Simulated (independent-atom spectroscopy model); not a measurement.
## CaCuP: microprobe k-ratios

Material: CaCuP, density 4.058 g/cm³ (from a DFT-relaxed cell). Simulated microprobe data: single-scattering Monte Carlo (8000 tracks, Dirac elastic cross sections, Joy-Luo stopping), k-ratios against notional pure-element standards, absorption on the way out, no fluorescence or Coster-Kronig feeding. H to Be give no line.

Beam 20 keV at normal incidence, take-off angle 40°.

| line | mass share (%) | k-ratio | k / mass fraction | escaping fraction | mean depth (nm) |
| --- | --- | --- | --- | --- | --- |
| Ca Kα | 29.8 | 0.285 | 0.96 | 0.85 | 650 |
| Cu Kα | 47.2 | 0.436 | 0.92 | 0.97 | 520 |
| P Kα | 23.0 | 0.163 | 0.71 | 0.60 | 700 |

Run: 0.68 s of CPU time on 1 thread of Intel(R) Xeon(R) Processor @ 2.60GHz (shared host), peak memory 0.87 GiB. The time includes the standards where they had not yet been cached.
